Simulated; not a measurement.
# CuO (Cccm): settings compared

One crystal, CuO, is run at these levels: PBE, PBEsol, RPBE; tasks: density of states, phonons, single point, equation of state, band structure.

Program: an electronic-structure code. These are calculated values, not measurements. Logs are shortened: lines on timing, memory, paths and dates and some standing lists are left out, and cuts for length are marked.

**1. Starting point**

Symmetry: Cccm, No. 66, orthorhombic system. The conventional cell has a = 3.982 Å, b = 4.307 Å, c = 5.156 Å, α = 90.00°, β = 90.00°, γ = 90.00°. Around Cu (site symmetry 2/m) lie 4 O at 1.95 Å. O (site symmetry 222) is surrounded by 4 Cu at 1.95 Å.

Measurements of this composition are mostly on another form, of space group No. 15.

**2. Density of states, PBE**

Input file input.yaml:

```yaml
crystal:
  lattice:
    - [1.990968, -2.15355, 0.0]
    - [1.990968, 2.15355, 0.0]
    - [0.0, 0.0, 5.155928]
  atoms:
    - { symbol: Cu, position: [0.5, 0.0, 0.0] }
    - { symbol: Cu, position: [0.0, 0.5, 0.5] }
    - { symbol: O, position: [0.5, 0.5, 0.25] }
    - { symbol: O, position: [0.5, 0.5, 0.75] }
hamiltonian:
  xc: pbe
  pseudopotentials: { kind: paw }
kpoints:
  mp_grid: { grid: [9, 9, 5] }
scf:
  occupations: { method: fermi_dirac, width: 0.05 }
  n_extra_bands: 10
output:
  forces: true
  stress: true
  eigenvalues: true
  dos: { projected: false, de: 0.05, nscf_kmesh: { grid: [14, 14, 8] } }
  write_density: true
  write_potential: true
  elf: true
  volumetric_format: npy
```

Potentials or basis: built-in PAW.

Command:

```console
> dft run input.yaml --threads 2 --pin off --max-ram 5632MiB --backend cpu --events-out ev --progress --plain --runs-dir out
```

The program printed:

```text
Warning: RAYON_NUM_THREADS=2 ignored (pool sized by the plan → 2); use --threads N
scf.n_extra_bands = 10 over 25 filled bands (N_el = 50.0): the run solves 35 bands
Engine: dft, aarch64-unknown-linux-gnu
Pseudopotentials: kind: paw
Pseudopotential: Cu, paw, valence charge 19, recommended cutoff 420 eV (normal), Cu.paw
Pseudopotential: O, paw, valence charge 6, recommended cutoff 420 eV (normal), O.paw
Functional definition: PBE
  parameter kappa = 0.804
  parameter beta = 0.06672455060314922
  exchange = pbe_x(kappa = kappa, mu = beta*pi^2/3)
  correlation = pbe_c(beta = beta)
Crystal: 4 atoms, lattice volume = 44.214 Å³
Basis set: ecut = 420 eV, 841 PW (Γ), exchange–correlation on 40×40×72 points (8 copies of the dense FFT grid, shifted against one another)
Bands: 35, of which v1, the nominal top of the filled ones, is band 25 counted from 1 (24 counted from 0)
Symmetry: 8 space group operations
Space group: Cccm (ITA 66), of the structure as read, at distance tolerance 3.5e-5 Å
k-points: 75 of 405
Non-local potential: Cu, projectors of the file, l = 0: 3, l = 1: 2, l = 2: 3, l = 3: 1
Non-local potential: O, projectors of the file, l = 0: 2, l = 1: 2, l = 2: 1
PAW form: soft (Blöchl's): semilocal exchange-correlation on the pseudo side does not see the compensation charge
PAW one-centre angular grid: Cu, 590 points (default); XC on 64 Gauss nodes
PAW one-centre angular grid: O, 110 points (default); XC on 64 Gauss nodes
Initial density: superposition of atomic densities (neutral atoms: chi_scale 0, normalization atom), corrected by the library's trained network
Initial wavefunctions: pseudopotential atomic-orbital guess
Functional: x = pbe(κ = 0.804, μ = 0.2195149727645171), c = pbe(β = 0.06672455060314922)
SCF iter   1: F=—  HF=-14382.564330 eV  |F-HF|=—  |Δ(HF+E_count)|=         —  Δρ=5.86e-3  dr2=4.68e-3  ethr=1.77e-3  ⟨swp⟩=5.3  Hψ=9954  notcnv=0  defer=17
preconditioner: auto → LDOS  [metal: Δε(μ)=0.011 eV  Ē_g=15.308 eV  σ=0.050 eV  W_gap=0.05  n_scr=16 (ndim 8)  ℏωp=32.6 eV  f_vac=0.043  D(μ)=2.27/eV (n_scr^D=18)  β→1.0]
SCF iter   2: F=—  HF=-14382.563764 eV  |F-HF|=—  |Δ(HF+E_count)|=   5.66e-4  Δρ=1.48e-3  dr2=3.44e-4  ethr=9.35e-6  ⟨swp⟩=2.0  Hψ=4415  notcnv=0  defer=150
SCF iter   3: F=—  HF=-14382.563691 eV  |F-HF|=—  |Δ(HF+E_count)|=   7.35e-5  Δρ=4.26e-4  dr2=5.12e-5  ethr=6.87e-7  ⟨swp⟩=2.0  Hψ=3672  notcnv=0  defer=150
SCF iter   4: F=—  HF=-14382.563550 eV  |F-HF|=—  |Δ(HF+E_count)|=   1.41e-4  Δρ=4.90e-4  dr2=6.31e-5  ethr=1.02e-7  ⟨swp⟩=2.0  Hψ=4279  notcnv=0  defer=150
SCF iter   5: F=—  HF=-14382.563535 eV  |F-HF|=—  |Δ(HF+E_count)|=   1.45e-5  Δρ=1.33e-4  dr2=4.33e-6  ethr=1.02e-7  ⟨swp⟩=2.0  Hψ=3059  notcnv=0  defer=150
SCF iter   6: F=—  HF=-14382.563534 eV  |F-HF|=—  |Δ(HF+E_count)|=   7.39e-7  Δρ=3.80e-5  dr2=4.14e-7  ethr=8.66e-9  ⟨swp⟩=2.3  Hψ=3186  notcnv=0  defer=150
SCF iter   7: F=-14382.563534 eV  HF=-14382.563534 eV  |F-HF|=8.59e-9  |Δ(HF+E_count)|=   6.30e-8  Δρ=5.69e-6  dr2=9.12e-9  ethr=2.00e-10  ⟨swp⟩=10.5  Hψ=16695  notcnv=0
SCF 1 converged in 7 iterations: F = -14382.563534 eV  dr2 = 9.12e-9
NSCF: frozen V_eff on 285 k-points
SCF converged after 7 iterations
Free energy (F): -14382.563534 eV
Harris-Foulkes:  -14382.563534 eV  (|F-HF|=8.59e-9)
Internal energy: -14382.544080 eV  (E = F + TS)
E sigma→0 (E₀):  -14382.553807 eV
Entropy (-TS):   -0.019455 eV (-4.864 meV/atom)
Fermi energy:    10.886631 eV
--- Per-component energies (eV) ---
  E_band       = -924.978560
  E_kinetic    = 941.548836
  E_local      = -10139.759433  (includes V_loc(G=0)·N_el)
  E_nonlocal   = 876.017115
  E_hartree    = 4389.363570
  E_xc         = -323.463461
  E_vxc        = -415.159243  (∫ρ·V_xc dr)
  E_paw        = -3637.352497  (= ΣΔE_a)
  E_vpaw       = -966.348147  (= ΣTr[D̂ρ^β])
  E_aug_tail   = 0.005607  (compensation charges beyond the density's cutoff)
  E_ewald      = -6488.903815
  E_smearing   = -0.019455  (= −TS)
  E_closure    = -0.000000  (closes the sum)
  Σ components = -14382.563534   (vs F -14382.563534, Δ=0.00e0)
--- Forces (eV/Å), atoms counted from 1 ---
  atom   1  Cu     0.00000000     0.00000000     0.00000000
  atom   2  Cu     0.00000000     0.00000000     0.00000000
  atom   3  O      0.00000000     0.00000000    -0.00000000
  atom   4  O      0.00000000     0.00000000     0.00000000
  max |Σ_I F_I| component: 1.26e-29 eV/Å
--- Stress (GPa, compression-positive) ---
        2.123419      -0.000000       0.000000
       -0.000000       0.998279       0.000000
        0.000000       0.000000       1.148386
  P = ⅓ Tr σ = 1.4234 GPa (14.234 kbar)
--- Band table (eV; the first three rows and the last of 75) ---
  k-point 0: bands = ["-101.8086", "-101.8082", "-59.3040", "-59.3037", "-59.2688", "-59.2631", "-58.9651", "-58.9647", "-8.9338", "-7.6254", "2.7587", "5.3947", "5.5557", "7.1819", "7.4365", "7.4488", "7.6237", "7.9075", "8.3766", "8.4887", "8.5383", "8.5528", "8.6117", "9.0004", "11.4823", "11.6678", "12.2936", "16.9844", "18.1660", "24.2190", "25.3179", "25.4333", "25.7137", "26.2600", "26.7174"]
  k-point 1: bands = ["-101.8086", "-101.8083", "-59.3040", "-59.3037", "-59.2683", "-59.2637", "-58.9650", "-58.9647", "-8.8287", "-7.7763", "3.1448", "5.4209", "5.5542", "6.9905", "7.2649", "7.2650", "7.3736", "7.6228", "8.4875", "8.5503", "8.6034", "8.7777", "8.8529", "8.9075", "11.3271", "11.4943", "12.8121", "16.0455", "19.4357", "24.3432", "25.0791", "25.5290", "25.5790", "26.3112", "26.3653"]
  k-point 2: bands = ["-101.8085", "-101.8084", "-59.3039", "-59.3038", "-59.2669", "-59.2651", "-58.9650", "-58.9648", "-8.5376", "-8.1393", "4.1874", "5.4829", "5.5363", "5.6120", "7.0574", "7.0620", "7.4635", "7.5860", "8.5622", "8.5694", "8.5831", "8.7125", "9.2423", "9.2930", "11.0454", "11.1289", "13.8303", "14.9105", "21.4285", "23.4976", "24.7378", "25.4554", "25.8469", "25.8840", "26.5320"]
  k-point 74: bands = ["-101.8073", "-101.8073", "-59.3151", "-59.3143", "-59.2642", "-59.2638", "-58.9736", "-58.9732", "-7.6774", "-7.5241", "4.6453", "5.0173", "5.0868", "5.4607", "5.5580", "5.7593", "7.9309", "8.1687", "8.5514", "8.5791", "8.8850", "8.8955", "9.4523", "9.4940", "10.0780", "10.8273", "14.4552", "15.6383", "20.8354", "21.0902", "22.5331", "22.9817", "25.3798", "25.6905", "27.1459"]
```

Run time: 6.3 s. Hardware: 2 threads of Arm Neoverse V2, shared host; peak memory 0.47 GiB.

What came out:

```yaml
Free_energy: -14382.5635 eV
Pressure: 1.4 GPa
Band_gap_on_the_k_mesh: none (metal or under the smearing width)
Density_of_states_at_the_Fermi_level: 2.32 states/eV per cell
```

Stress tensor (GPa, compression positive):
```
2.12 0.00 0.00
0.00 1.00 0.00
0.00 0.00 1.15
```

States per cell in windows of 1 eV (zero at the Fermi level; states under -8 eV left out):
```csv
from (eV),total
-8.0,0.68
-7.0,2.92
-6.0,4.78
-5.0,2.58
-4.0,2.44
-3.0,11.04
-2.0,3.73
-1.0,1.93
0.0,1.88
1.0,0.04
2.0,0.22
3.0,0.86
4.0,1.28
5.0,1.52
6.0,0.12
7.0,0.29
```

Caveat: the pressure holds a Pulay correction of +0.6 GPa for the finite cutoff; the run has no spin polarisation; semilocal functionals often make such compounds metallic where correlation or magnetic order opens a gap, which also shifts bond lengths. With open d or f shells a metallic result of PBE can be an artefact of self-interaction; +U or a hybrid may open a gap.

**3. Phonons, PBEsol**

Input file input.yaml:

```yaml
crystal:
  lattice:
    - [1.990968, -2.15355, 0.0]
    - [1.990968, 2.15355, 0.0]
    - [0.0, 0.0, 5.155928]
  atoms:
    - { symbol: Cu, position: [0.5, 0.0, 0.0] }
    - { symbol: Cu, position: [0.0, 0.5, 0.5] }
    - { symbol: O, position: [0.5, 0.5, 0.25] }
    - { symbol: O, position: [0.5, 0.5, 0.75] }
hamiltonian:
  xc: pbesol
  pseudopotentials: { kind: paw }
kpoints:
  mp_grid: { grid: [8, 8, 5] }
scf:
  occupations: { method: fermi_dirac, width: 0.05 }
phonons:
  method: dfpt
```

Potentials or basis: built-in PAW.

Command:

```console
> dft run input.yaml --threads 2 --pin off --max-ram 5632MiB --backend cpu --events-out ev --progress --plain --runs-dir out
```

The program printed:

```text
Warning: RAYON_NUM_THREADS=2 ignored (pool sized by the plan → 2); use --threads N
zone centre: on kpoints.mp_grid the ground state, and the responses unless they are solved on pairs of k-points, stand on 102 of the mesh's 320 k-points, reduced under 2 symmetry operations, with k and −k counted as one. Each operation leaves every solved displacement unchanged or reverses it
[... 4 set-up lines as earlier in the session ...]
Functional definition: PBEsol
  exchange = pbesol_x
  correlation = pbesol_c
Crystal: 4 atoms, lattice volume = 44.214 Å³
Basis set: ecut = 420 eV, 841 PW (Γ), exchange–correlation on 40×40×72 points (8 copies of the dense FFT grid, shifted against one another)
Bands: 30, of which v1, the nominal top of the filled ones, is band 25 counted from 1 (24 counted from 0)
[... 1 set-up line as earlier in the session ...]
k-points: 102 of 320 (irreducible under 2 space group operations, time reversal used)
[... 3 set-up lines as earlier in the session ...]
PAW frozen core: Cu, regenerated for the run's functional, and the local potential with it (the file was generated under x = pbe(κ = 0.804, μ = 0.2195149727645171), c = pbe(β = 0.06672455060314922))
PAW frozen core: O, regenerated for the run's functional, and the local potential with it (the file was generated under x = pbe(κ = 0.804, μ = 0.2195149727645171), c = pbe(β = 0.06672455060314922))
[... 4 set-up lines as earlier in the session ...]
Functional: x = pbesol(κ = 0.804, μ = 0.12345679012345678), c = pbesol(β = 0.046)
SCF iter   1: F=—  HF=-14296.559350 eV  |F-HF|=—  |Δ(HF+E_count)|=         —  Δρ=1.91e-2  dr2=1.10e-1  ethr=1.77e-3  ⟨swp⟩=5.7  Hψ=11087  notcnv=0
[... 10 lines left out ...]
SCF 1 converged in 9 iterations: F = -14296.525647 eV  dr2 = 1.15e-12
DFPT response loops at Γ: preconditioner auto → Kerker (q_TF=auto, 2.785 Å⁻¹) (partly filled bands, converged f_vac=0.037); β = 1.00, the filter's whole step (`scf.mixing.beta` (0.50) is not read by the response loops under this deck's `scf.mixing.preconditioner`; to damp them name `kerker` or `kerker_dos`, under which they read `scf.mixing.beta`, and type it under 1.00, their step now; both keys bind the ground state too); Broyden in place of MSR1
SCF converged after 9 iterations
Free energy (F): -14296.525647 eV
Harris-Foulkes:  -14296.525647 eV  (|F-HF|=5.46e-12)
Internal energy: -14296.507760 eV  (E = F + TS)
E sigma→0 (E₀):  -14296.516704 eV
Entropy (-TS):   -0.017887 eV (-4.472 meV/atom)
Fermi energy:    10.709081 eV
--- Per-component energies (eV) ---
  E_band       = -929.967124
  E_kinetic    = 939.779756
  E_local      = -10135.100573  (includes V_loc(G=0)·N_el)
  E_nonlocal   = 880.167320
  E_hartree    = 4379.890870
  E_xc         = -319.940895
  E_vxc        = -412.750964  (∫ρ·V_xc dr)
  E_paw        = -3552.888936  (= ΣΔE_a)
  E_vpaw       = -961.849956  (= ΣTr[D̂ρ^β])
  E_aug_tail   = 0.005533  (compensation charges beyond the density's cutoff)
  E_ewald      = -6488.903815
  E_core_change = 0.482980  (= ΣΔE_core)
  E_smearing   = -0.017887  (= −TS)
  E_closure    = 0.000000  (closes the sum)
  Σ components = -14296.525647   (vs F -14296.525647, Δ=0.00e0)
--- Band table (eV; the first three rows and the last of 102) ---
  k-point 0: bands = ["-101.6514", "-101.6511", "-59.3002", "-59.2999", "-59.2628", "-59.2569", "-58.9595", "-58.9591", "-9.0377", "-7.6992", "2.5204", "5.1973", "5.3601", "6.9956", "7.2594", "7.2707", "7.4507", "7.7467", "8.2036", "8.3276", "8.3826", "8.3917", "8.4570", "8.8503", "11.3161", "11.5009", "12.0602", "16.6789", "17.9460", "23.8729"]
  k-point 1: bands = ["-101.6515", "-101.6511", "-59.3002", "-59.2999", "-59.2622", "-59.2575", "-58.9595", "-58.9591", "-8.9307", "-7.8545", "2.9121", "5.2230", "5.3577", "6.8078", "7.0896", "7.0901", "7.1887", "7.4495", "8.3259", "8.3946", "8.4485", "8.6171", "8.6923", "8.7546", "11.1575", "11.3243", "12.5830", "15.7809", "19.1789", "23.9950"]
  k-point 2: bands = ["-101.6514", "-101.6513", "-59.3001", "-59.3000", "-59.2608", "-59.2590", "-58.9594", "-58.9592", "-8.6339", "-8.2268", "3.9683", "5.2841", "5.3378", "5.4100", "6.8846", "6.8893", "7.2828", "7.4106", "8.4045", "8.4123", "8.4279", "8.5551", "9.0865", "9.1379", "10.8677", "10.9516", "13.6002", "14.6683", "21.1578", "23.2174"]
  k-point 101: bands = ["-101.6502", "-101.6501", "-59.3119", "-59.3111", "-59.2579", "-59.2575", "-58.9684", "-58.9679", "-7.7226", "-7.5752", "4.4330", "4.7655", "5.0831", "5.1721", "5.3407", "5.4020", "7.7339", "7.9909", "8.4079", "8.4166", "8.7605", "8.7790", "9.3730", "9.3944", "9.8362", "10.6536", "14.0354", "15.3550", "20.4463", "20.9077"]
--- Phonons (Γ-DFPT): 6 representative perturbations + reference, on 102 of 320 k-points (Σ response iterations 30) ---
  k mesh reduced under 2 symmetry operations, with k and −k counted as one. Each operation leaves every solved displacement unchanged or reverses it
  ASR residual: 1.024e-3 → 0.000e0 eV/Å²; symmetrization residual: 2.883e-6 eV/Å²
  ASR residual per site (eV/Å²): 1.02e-3 1.02e-3 3.11e-4 3.11e-4
  Γ frequencies (cm⁻¹): 0.00 0.00 0.00 173.71 177.90 276.46 280.82 284.80 444.02 456.31 472.93 518.47
  non-analytic LO–TO correction: not included (Born effective charges unavailable; polar crystals: no LO–TO splitting at Γ)
```

second_order_force_constants.tsv:

```text
# format = dft-second-order-force-constants/2
# a1_ang = 1.990968e0 -2.15355e0 0e0
[... 38 lines left out ...]
1	1	0	0	0	1	9.058842144070944e0	-4.242739216208491e0	-2.355193382657343e-16	-4.242739216208491e0	9.587067518938538e0	1.319692095807074e-15	-2.355193382657344e-16	1.319692095807074e-15	1.4186391804742971e1
[... 8 lines left out ...]
3	2	0	0	0	2	2.066693853268701e0	-1.0477058897466563e-31	6.57705076008241e-32	-1.1709654061874394e-31	2.276527148680257e0	-2.081776465452026e-17	1.9037817500267826e-31	-2.081776465452082e-17	-2.6515466572433586e0
3	3	0	0	0	3	6.706493059222128e0	1.0477058897466563e-31	5.9739457979975475e-30	1.1709654061874394e-31	7.048648956591819e0	1.1220183572798758e-15	5.997249550324633e-30	1.1220183572798758e-15	1.3163836866401953e1
```

Run time: 47 s. Hardware: 2 threads of Arm Neoverse V2, shared host; peak memory 0.69 GiB.

What came out:

| Property | Result |
| --- | --- |
| Free energy | -14296.5256 eV |
| Band gap on the k mesh | none (metal or under the smearing width) |
| Highest phonon frequency at Γ | 518 cm⁻¹ |

Levels at points of the mesh, in eV from the Fermi level:
```tsv
k point	band 23	band 24	band 25	band 26	band 27	band 28
(0.00, 0.00, 0.00)	-2.25	-1.86	0.61	0.79	1.35	5.97
(0.00, -0.50, 0.00)	-1.52	-1.47	0.24	0.48	3.58	5.86
(-0.50, 0.00, 0.00)	-1.52	-1.47	0.24	0.48	3.58	5.86
(-0.50, -0.50, 0.00)	-1.59	-1.17	-1.12	1.15	2.07	7.14
```

Phonon frequencies in cm⁻¹ (negative: imaginary):
| q point | frequencies |
| --- | --- |
| (0.000, 0.000, 0.000) | 0 0 0 174 178 276 281 285 444 456 473 518 |

Caveat: the run has no spin polarisation; semilocal functionals often make such compounds metallic where correlation or magnetic order opens a gap, which also shifts bond lengths; the PAW data sets come from PBE, with cores solved anew for the run's functional, which leaves a small shift of forces and pressure.

**4. Single point, RPBE, 10.39 Å³/atom (volume scaled by 0.94)**

Input file input.yaml:

```yaml
crystal:
  lattice:
    - [1.9503245957, -2.1095876644, 0.0]
    - [1.9503245957, 2.1095876644, 0.0]
    - [0.0, 0.0, 5.0506754463]
  atoms:
    - { symbol: Cu, position: [0.5, 0.0, 0.0] }
    - { symbol: Cu, position: [0.0, 0.5, 0.5] }
    - { symbol: O, position: [0.5, 0.5, 0.25] }
    - { symbol: O, position: [0.5, 0.5, 0.75] }
hamiltonian:
  xc: rpbe
  pseudopotentials: { kind: paw }
kpoints:
  mp_grid: { grid: [9, 9, 5] }
scf:
  occupations: { method: fermi_dirac, width: 0.05 }
output:
  forces: true
  stress: true
  eigenvalues: true
```

Potentials or basis: built-in PAW.

Command:

```console
> dft run input.yaml --threads 2 --pin off --max-ram 5632MiB --backend cpu --events-out ev --progress --plain --runs-dir out
```

The program printed:

```text
Warning: RAYON_NUM_THREADS=2 ignored (pool sized by the plan → 2); use --threads N
[... 4 set-up lines as earlier in the session ...]
Functional definition: RPBE
[... 2 set-up lines as earlier in the session ...]
  exchange = rpbe_x(kappa = kappa, mu = beta*pi^2/3)
[... 52 lines left out ...]
  atom   2  Cu    -0.00000000     0.00000000     0.00000000
  atom   3  O     -0.00000000    -0.00000000    -0.00000000
  atom   4  O      0.00000000     0.00000000     0.00000000
  max |Σ_I F_I| component: 2.52e-29 eV/Å
--- Stress (GPa, compression-positive) ---
       16.372512      -0.000000      -0.000000
       -0.000000      16.662561      -0.000000
       -0.000000      -0.000000      21.747303
  P = ⅓ Tr σ = 18.2608 GPa (182.608 kbar)
--- Band table (eV; the first three rows and the last of 75) ---
  k-point 0: bands = ["-100.8006", "-100.8001", "-58.2192", "-58.2189", "-58.1822", "-58.1743", "-57.8864", "-57.8859", "-8.2432", "-6.7814", "3.5109", "6.2970", "6.4676", "8.2011", "8.4680", "8.4893", "8.6804", "9.0112", "9.4954", "9.6492", "9.6972", "9.7204", "9.7803", "10.2269", "12.8838", "13.0885", "13.8766", "18.4783", "19.9100", "25.9532"]
  k-point 1: bands = ["-100.8005", "-100.8001", "-58.2192", "-58.2189", "-58.1814", "-58.1750", "-57.8864", "-57.8860", "-8.1274", "-6.9529", "3.9285", "6.3263", "6.4676", "8.0024", "8.2883", "8.2942", "8.4290", "8.6790", "9.6507", "9.7109", "9.7711", "9.9565", "10.0405", "10.1257", "12.7140", "12.8983", "14.3889", "17.6042", "21.1416", "26.0689"]
  k-point 2: bands = ["-100.8003", "-100.8002", "-58.2191", "-58.2190", "-58.1794", "-58.1770", "-57.8863", "-57.8861", "-7.8055", "-7.3617", "5.0471", "6.3942", "6.4506", "6.5606", "8.0701", "8.0730", "8.5092", "8.6387", "9.7277", "9.7490", "9.7534", "9.9140", "10.4575", "10.5143", "12.4052", "12.4977", "15.4088", "16.4873", "23.1840", "25.3300"]
  k-point 74: bands = ["-100.7988", "-100.7987", "-58.2340", "-58.2329", "-58.1757", "-58.1752", "-57.8976", "-57.8970", "-6.8398", "-6.6798", "5.4994", "5.8824", "5.9765", "6.3701", "6.4696", "6.6822", "9.0136", "9.2793", "9.7305", "9.7618", "10.0732", "10.0778", "10.6981", "10.7431", "11.4450", "12.2254", "15.7292", "16.9830", "22.6993", "23.0694"]
```

Run time: 2.2 s. Hardware: 2 threads of Arm Neoverse V2, shared host; peak memory 0.35 GiB.

Results:

| Item | Value |
| --- | --- |
| Free energy | -14396.2160 eV |
| Pressure | 18.3 GPa |
| Band gap on the k mesh | none (metal or under the smearing width) |

Caveat: the pressure holds a Pulay correction of +0.6 GPa for the finite cutoff; the run has no spin polarisation; semilocal functionals often make such compounds metallic where correlation or magnetic order opens a gap, which also shifts bond lengths; the PAW data sets come from PBE, with cores solved anew for the run's functional, which leaves a small shift of forces and pressure.

(Part 1 of 2 ends here.)
